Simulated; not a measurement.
NbC, space group P6_3/mmc: relaxations under a series of pressures, run with the DFT code, driven from Python.

`run_compress.py`:
```python
import warnings

import dft as az
from ase import Atoms
import numpy as np

def edges_and_angles(cell):
    cell = np.asarray(cell)
    a, b, c = np.linalg.norm(cell, axis=1)
    cosines = cell[1] @ cell[2] / (b * c), cell[0] @ cell[2] / (a * c), cell[0] @ cell[1] / (a * b)
    return (a, b, c, *np.degrees(np.arccos(cosines)))


def main() -> None:
    warnings.simplefilter("ignore", az.DeckWarning)

    atoms = Atoms(
        ["Nb", "Nb", "C", "C"],
        scaled_positions=[
            (2 / 3, 1 / 3, 0.75),
            (1 / 3, 2 / 3, 0.25),
            (0.0, 0.0, 0.0),
            (0.0, 0.0, 0.5),
        ],
        cell=[
            (3.136174, 0.0, 0.0),
            (-1.568087, 2.716006, 0.0),
            (0.0, 0.0, 5.366184),
        ],
        pbc=True,
    )
    structure = az.Crystal.from_ase(atoms)

    model = (
        structure.calculation()
        .occupations("fermi_dirac")
        .kpoints(8, 8, 4, center="gamma")
        .basis(16 * az.Ha)
        .functional(az.Functional.LDA)
    )

    rows = []
    for pressure in [0, 10, 20, 30, 40]:
        res = model.relax(cell=True, pressure=pressure).run(threads=1, pin="off")
        cell = res.lattice.cell_ang
        n_atoms = len(res.lattice.sites)
        volume = abs(np.linalg.det(cell)) / n_atoms
        enthalpy = res.report["free_energy_ev"] / n_atoms + pressure * volume / 160.21766
        rows.append((pressure, volume, enthalpy, *edges_and_angles(cell)))
        print(f"{pressure} GPa done: {volume:.4f} A^3/atom")

    print(" P (GPa)  V (A^3/atom)  H (eV/atom)     a       b       c")
    for row in rows:
        print("{:8.1f} {:12.4f} {:14.5f} {:7.4f} {:7.4f} {:7.4f}".format(*row[:6]))
    p, v = np.array([row[0] for row in rows], float), np.array([row[1] for row in rows])
    print("mean bulk modulus between rows (GPa):", np.round(-np.diff(p) / np.diff(np.log(v)), 1))


if __name__ == "__main__":
    main()
```

Its results, one of them left out:

| P (GPa) | relaxed V (Å³/atom) |
| --- | --- |
| 0 | 10.815 |
| 10 | 10.508 |
| 20 | 10.240 |
| 30 | ? |
| 40 | 9.789 |

What volume does the cell relax to at 30 GPa?

Murnaghan's form V = V0 (1 + B' P / B0)^(-1/B') through the 4 rows shown gives V0 = 10.815 Å³, B0 = 328.0 GPa and B' = 3.92, and so 10.002 Å³ an atom at 30 GPa. The run gave 10.002 Å³, 0.00 % away.

Notes:
- The run is spin-unpolarised.
- At a fixed pressure a relaxation lowers the enthalpy F + PV, while F alone can rise.
- For a metal this k-point mesh is coarse: on a finer one energies can move by several to tens of meV an atom and pressures by half a GPa or more, differences at one mesh by less.
- The structure comes from a database of computed cells and needn't be a stable or known phase.
- Symmetry holds the cell in this phase, whether or not it is the stable one at each pressure.
- Finished in 62 s on 1 thread of Intel(R) Xeon(R) Processor @ 2.30GHz, with other jobs on the host, peak memory 0.52 GiB.
